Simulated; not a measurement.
## InTe: pressure against volume scale

All results are calculated. Periodic Kohn-Sham DFT of a crystal at fixed atoms, scaled to volume_scale times the given cell; pressure positive in compression, energy less spherical unpolarised free atoms, largest_vzz the field gradient of largest size among the nuclei.

The cell before it is scaled or strained (space group Fm-3m, No. 225):
```
InTe
1.0
      0.0000     2.8850     2.8850
      2.8850     0.0000     2.8850
      2.8850     2.8850     0.0000
In Te
1 1
Direct
  0.00000 0.00000 0.00000
  0.50000 0.50000 0.50000
```

Settings of every row: method frozen-core PAW; functional PBEsol; relativity scalar; k mesh 10x10x10; filling fermi-dirac; smearing width 0.03 eV; wave cutoff 420 eV; paw set soft_2.

Atom start moment: 0 on all atoms.

Limits: PAW files made with PBE; all rows lie far from zero pressure; no spin-orbit coupling on heavy atoms.

```csv
row,volume scale,V (Å³/atom),pressure (GPa)
1,0.94,22.572,23.9
2,0.96,23.052,?
3,0.98,23.532,18.113
4,0.99,23.772,16.823
5,1,24.013,15.597
6,1.01,24.253,14.433
7,1.02,24.493,13.328
8,1.04,24.973,11.285
9,1.06,25.453,9.455
```

Question: what pressure should row 2 give?

Worked fit of pressure. Take u = (V_r/V)^(2/3) − 1 with V_r = 24.133 Å³ an atom, which is twice the finite (Eulerian) strain; such expansions in the strain, on which the Birch-Murnaghan equation of state is built, carry the rest volume and the bulk modulus. The shown rows have u = 0.04559, 0.01695, 0.0101, 0.00333, -0.0033, -0.00982, -0.02255, -0.03488. Least squares give pressure = 15.0075 + 175.552 × u + 451.42 × u² − 517 × u³ GPa; a parabola predicts inner rows, each left out in turn, worse (root mean square 0.0081 against 0.003 GPa). The rows lie off it by 0.000, 0.003, -0.003, 0.000, 0.000, 0.000, 0.001, 0.000. The withheld row has u = 0.03102, so the fit gives 15.0075 + 175.552 × (0.03102) + 451.42 × (0.03102)² − 517 × (0.03102)³ = 20.872 GPa.

The calculation gave 20.894 GPa. The fit lies 0.022 GPa (0.15 % of the column's range) below it; its largest miss of a shown row is 0.003 GPa.

Timing: 9 timed runs behind this (inputs of 2 atoms) took 2.9 to 14 s of wall time each (median 4.3 s), on one thread of Arm Neoverse V2 or Intel Xeon 6975P-C (Granite Rapids). Launch command: `dft run input.yaml --threads 1 --pin off --max-ram 3072MiB --backend cpu --events-out ev --progress --plain --runs-dir out`. The hosts were shared, so the times are rough. The program was a development build.
